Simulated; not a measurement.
TiSe2:

```
Se Ti
1.0
     3.53600    0.00000    0.00000
    -1.76800    3.06227    0.00000
     0.00000    0.00000    6.00400
Se Ti
2 1
Direct
  0.66667 0.33333 0.74480
  0.33333 0.66667 0.25520
  0.00000 0.00000 0.00000
```

Program: an electronic-structure code. Alike in all runs: task band structure; no spin polarisation; cell as given; smearing fermi-dirac 0.05 eV. Hardware: 2 threads of Intel(R) Xeon(R) Processor @ 2.50GHz (Skylake/Cascade Lake), on a shared host.

**Question.** Order these runs on this cell by their wall time, lowest first.
A. level LDA; potentials or basis PseudoDojo standard (LDA files); k mesh 9 × 9 × 5; cutoff (eV) 1170; points for each segment of the path 14
B. level rPW86-PBE; potentials or basis built-in PAW; k mesh 9 × 9 × 5; cutoff (eV) 420; points for each segment of the path 14
C. level r2SCAN0; potentials or basis built-in PAW; k mesh 5 × 5 × 3; cutoff (eV) 500; points for each segment of the path 4

**Answer.** B (11 s), A (37 s), C (1200 s).
